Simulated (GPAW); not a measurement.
Runs of GPAW 26.7.0 on AlAs. The structure is cubic, space group F-43m (No. 216). The conventional cell has a = 5.661 Å, b = 5.661 Å, c = 5.661 Å, α = 90.00°, β = 90.00°, γ = 90.00°. As (site symmetry -43m) is surrounded by 4 Al at 2.45 Å. Al (site symmetry -43m) is surrounded by 4 As at 2.45 Å. 

```csv
task,level,potentials or basis,spin,k mesh,cutoff (eV),smearing,response ecut,maxiter,response k mesh,response bands,kernels,mesh quality,gap on the mesh (eV),V0 of scaled cells (Å³/atom),B0 (GPa)
dielectric tensor,PBE,"GPAW PAW data sets (gpaw-data 1.2.1), pw",off,7 × 7 × 7,400,fermi-dirac 0.001 eV,80 eV,150,20 × 20 × 20,24,["RPA"],not flagged,1.54,-,-
equation of state,PBE,"GPAW PAW data sets (gpaw-data 1.2.1), pw",off,8 × 8 × 8,600,fermi-dirac 0.05 eV,-,150,-,-,-,not flagged,-,23.59,67
equation of state,revPBE+D3,"the program's PAW data sets (release 1.2.1) made for this functional, pw",off,8 × 8 × 8,600,fermi-dirac 0.05 eV,-,150,-,-,-,not flagged,-,23.12,73
dielectric tensor,PBEsol,"PAW data sets generated in the run's folder for this functional, pw",off,7 × 7 × 7,400,fermi-dirac 0.001 eV,80 eV,150,20 × 20 × 20,24,["RPA"],not flagged,1.43,-,-
equation of state,PBE,"PAW data sets generated in the run's folder for this functional, pw",off,8 × 8 × 8,600,fermi-dirac 0.05 eV,-,150,-,-,-,not flagged,-,23.59,67
band structure,r2SCAN,"GPAW PAW data sets (gpaw-data 1.2.1), pw","SOC, no magnetisation",8 × 8 × 8,600,fermi-dirac 0.05 eV,-,150,-,-,-,not flagged,1.70,-,-
dielectric tensor,RPBE,"the program's PAW data sets (release 1.2.1) made for this functional, pw",off,7 × 7 × 7,400,fermi-dirac 0.001 eV,80 eV,150,20 × 20 × 20,24,["RPA"],not flagged,(b),-,-
dielectric tensor,LDA,"the program's PAW data sets (release 1.2.1) made for this functional, pw",off,7 × 7 × 7,400,fermi-dirac 0.001 eV,80 eV,150,20 × 20 × 20,24,["RPA"],not flagged,1.45,-,-
single point,YS-PBE0,"GPAW PAW data sets (gpaw-data 1.2.1), pw",off,4 × 4 × 4,450,fermi-dirac 0.05 eV,-,60,-,-,-,coarse,2.23,-,-
dielectric tensor,AM05,"PAW data sets generated in the run's folder for this functional, pw",off,7 × 7 × 7,400,fermi-dirac 0.001 eV,80 eV,150,20 × 20 × 20,24,["RPA"],not flagged,(a),-,-
```

Alike in all rows: cell as given.

Estimate the missing entries.

(a) 1.50; (b) 1.62.

Caveats: some runs use coarse meshes; the long-wavelength limit can be off by a per cent or two (some runs); the PAW data sets were made with another functional, which shifts forces and pressure a little (some runs); spin-orbit coupling was added after a scalar SCF, so levels and gaps hold it while energy, forces, pressure and moments don't (some runs); this program's spin-orbit splittings come out too wide for heavy elements (some runs); exact exchange converges slowly with the k mesh, and this mesh is small (some runs).

A k mesh can miss the band edges, and rows without SOC leave out spin-orbit coupling on As.

Cost: 10 timed runs behind this (inputs of 2 atoms) took 42 s to 3.6 min of wall time each (median 99 s), on one thread of various AMD EPYC, Arm Neoverse and Intel Xeon processors. Among them: r2SCAN band structure, 47 s; PBE equation of state (2 runs), 42 to 55 s each; revPBE+D3 equation of state, 53 s; YS-PBE0 single point, 3.6 min. Each time covers all that its run computed. The hosts were shared with other jobs, which can slow a run.
